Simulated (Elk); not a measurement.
**CdI2: computed DOS**

```
Cd I
1.0
     4.29101    0.00000    0.00000
    -2.14551    3.71612    0.00000
     0.00000    0.00000    7.30358
Cd I
1 2
Direct
  0.00000 0.00000 0.00000
  0.33333 0.66667 0.23579
  0.66667 0.33333 0.76421
```

Structure from Materials Project entry mp-567259 (possibly hypothetical), not relaxed further.

No spin–orbit coupling, which matters for the heavy atoms here.

All numbers below come from DFT, PBE, all-electron APW+lo, Dirac cores, scalar-relativistic bands in Elk 11.2.3 with local patches.

Settings: a Γ-centred 8×8×4 k mesh, Fermi–Dirac smearing of 0.0272 eV, R·Kmax = 8 on the mean sphere radius, lmax = 10, no spin polarisation; no run of a second program bears this one out, and levels, gaps and moments can depend on Elk's basis and start.

States per eV and cell, averaged over 0.6 eV, from -12.5 to 7.0 eV, with energies (bin centres) from the valence-band top; empty bins are left out. The partial columns, the largest 5 alone, are parts inside the muffin-tin spheres by angular momentum, or the part between the spheres (interstitial), summed over atoms of an element.

```tsv
E (eV)	total	interstitial	Cd d	I p	I s	Cd p
-12.3	0.04	0.01	0.00	0.00	0.03	0.00
-11.7	3.15	0.59	0.04	0.01	2.46	0.01
-11.1	3.73	0.65	0.08	0.01	2.96	0.02
-7.7	7.76	0.35	7.28	0.07	0.05	0.00
-7.1	9.53	0.40	8.98	0.06	0.08	0.00
-3.6	2.55	1.07	0.03	0.84	0.06	0.00
-3.0	1.14	0.48	0.01	0.41	0.04	0.01
-2.5	2.00	0.90	0.02	0.95	0.01	0.11
-1.9	2.71	1.12	0.03	1.40	0.01	0.13
-1.3	3.78	1.44	0.04	2.11	0.01	0.16
-0.7	4.57	1.52	0.12	2.82	0.01	0.07
-0.1	3.97	1.22	0.14	2.58	0.00	0.02
0.4	0.03	0.01	0.00	0.02	0.00	0.00
2.2	0.08	0.03	0.00	0.02	0.00	0.00
2.8	1.83	0.64	0.01	0.47	0.03	0.01
3.3	1.55	0.50	0.01	0.44	0.04	0.01
4.5	0.04	0.03	0.00	0.00	0.00	0.01
5.1	1.20	0.79	0.00	0.07	0.08	0.17
5.6	2.20	1.42	0.01	0.17	0.12	0.31
6.2	3.24	2.02	0.02	0.26	0.07	0.53
6.8	4.24	2.57	0.05	0.38	0.03	0.70
```

Which of the resolved shells contributes most in the top eV of the valence band?

I p, with 63 % of all states there; Cd d follows with 3 %.

Where is the centre of the filled Cd d states between -14 eV and the top of the filled states?

-7.22 eV from the valence-band top.

The Elk run behind this (3 atoms in its input) took 2.6 min of wall time on one thread (processor not recorded).
